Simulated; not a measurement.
**LiC: a single-point run**

The task is a single-point run on LiC. The structure is shown as the input types it.

Program: an electronic-structure code. Level of theory: DFT, PBE, PAW with the program's default frozen-core files, scalar-relativistic (as first typed). These are calculated values, not measurements.

## Step 1: The starting structure

It takes space group Immm (No. 71, orthorhombic). The conventional cell has a = 2.556 Å, b = 3.382 Å, c = 3.804 Å, α = 90.00°, β = 90.00°, γ = 90.00°. Li (site symmetry mm2) is surrounded by 6 C at 1.55 to 1.68 Å. Around C (site symmetry m2m) lie 1 C at 0.86 Å.

Coordinates:

```xyz
4
Lattice="-1.2782 1.6909 1.9020 1.2782 -1.6909 1.9020 1.2782 1.6909 -1.9020" Properties=species:S:1:pos:R:3 pbc="T T T"
Li    0.0000    1.6909    0.8978
Li    1.2782    0.0000    1.0043
C     0.0000    0.4292    0.0000
C     0.0000    2.9527    0.0000
```

## Step 2: Input and run

The input, input.yaml:

```yaml
crystal:
  lattice:
    - [-1.2782, 1.69092, 1.90204]
    - [1.2782, -1.69092, 1.90204]
    - [1.2782, 1.69092, -1.90204]
  atoms:
    - { symbol: Li, position: [0.736, 0.236, 0.5] }
    - { symbol: Li, position: [0.264, 0.764, 0.5] }
    - { symbol: C, position: [0.1269, 0.0, 0.1269] }
    - { symbol: C, position: [0.8731, 0.0, 0.8731] }
kpoints:
  mp_grid: { grid: [12, 12, 12] }
  band_path:
    path:
      - [0.0, 0.0, 0.0]
      - [0.5, 0.5, -0.5]
      - [0.3629011442, 0.6370988558, -0.3629011442]
      - [-0.3629011442, 0.3629011442, 0.3629011442]
      - [0.0, 0.0, 0.0]
      - [0.447581755, -0.447581755, 0.447581755]
      - [0.552418245, 0.447581755, -0.447581755]
      - [0.5, 0.5, -0.5]
      - [0.0, 0.0, 0.0]
    npoints: 14
scf:
  occupations: { method: fermi_dirac, width: 0.05 }
  max_iter: 80
hamiltonian:
  xc: pbe
  pseudopotentials: { kind: paw }
output:
  forces: true
  stress: true
  eigenvalues: true
  efg: { contact_densities: true }
  populations: true
```

Launch:

```
> dft run input.yaml --threads 1 --pin off --max-ram 4096MiB --backend cpu --events-out ev --progress --plain --runs-dir out
```

What happens when this is run?

This run ends as converged. It gives a pressure of 549 GPa and a largest force of 98.5 eV/Å, which is large; a structure far from rest gives such values too, whatever the setting.

The structure is squeezed far below its natural size. The shortest distance in the input is 0.86 Å, between atoms 3 (C) and 4 (C).

Remedy: restore the intended size.

Of two timed runs behind this (inputs of 4 atoms), the shorter needed 5.3 s of wall time and the longer 57 s, on one thread of Arm Neoverse V2. The hosts were shared with other jobs. The program was a development build.
